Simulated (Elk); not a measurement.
# V: Fourier components of the all-electron density

```
V
1.0
     0.00000    1.89638    1.89638
     1.89638    0.00000    1.89638
     1.89638    1.89638    0.00000
V
1
Direct
  0.00000 0.00000 0.00000
```

The cell is the one relaxed in the Materials Project (mp-8632), not relaxed further here; entries there can be hypothetical.

Spin polarisation is left out, and whether a magnetic state lies lower isn't shown here.

Method: DFT, PBE, all-electron APW+lo, Dirac cores, scalar-relativistic bands in Elk 11.2.3 with local patches.

Numerical set-up: a Γ-centred 15×15×15 k mesh, Fermi–Dirac smearing of 0.0816 eV, R·Kmax = 8 on the mean sphere radius, lmax = 10, no spin polarisation; no run of a second program bears this one out, and levels, gaps and moments can depend on Elk's basis and start.

|F| is in electrons for the cell listed above (1 atom), for atoms at rest (no thermal factor, no anomalous dispersion); h k l refer to that cell's reciprocal vectors, one member of each set of equal d and |F|.

```tsv
h k l	count	d (Å)	sin θ/λ (1/Å)	F modulus (e)
0 0 1	8	2.1898	0.228	?
0 1 1	6	1.8964	0.264	14.86
0 1 -1	12	1.3409	0.373	?
2 0 1	24	1.1436	0.437	10.77
0 0 2	8	1.0949	0.457	10.45
2 2 0	6	0.9482	0.527	9.22
0 1 -2	24	0.8701	0.575	8.70
1 -1 -2	24	0.8481	0.590	8.49
1 1 -2	24	0.7742	0.646	?
3 2 0	24	0.7299	0.685	7.59
3 0 0	8	0.7299	0.685	7.66
2 -2 0	12	0.6705	0.746	7.22
```

(1) Fill in the row 1 1 -2.

(2) Fill in the row 0 1 -1.

(3) Fill in the row 0 0 1.

(4) What is F(000)?

## Answers

(1) |F| = 7.96 e.

(2) |F| = 12.17 e.

(3) |F| = 15.94 e.

(4) The number of electrons in the cell, 23.

The Elk run behind this took 26 s on one thread (processor not recorded).
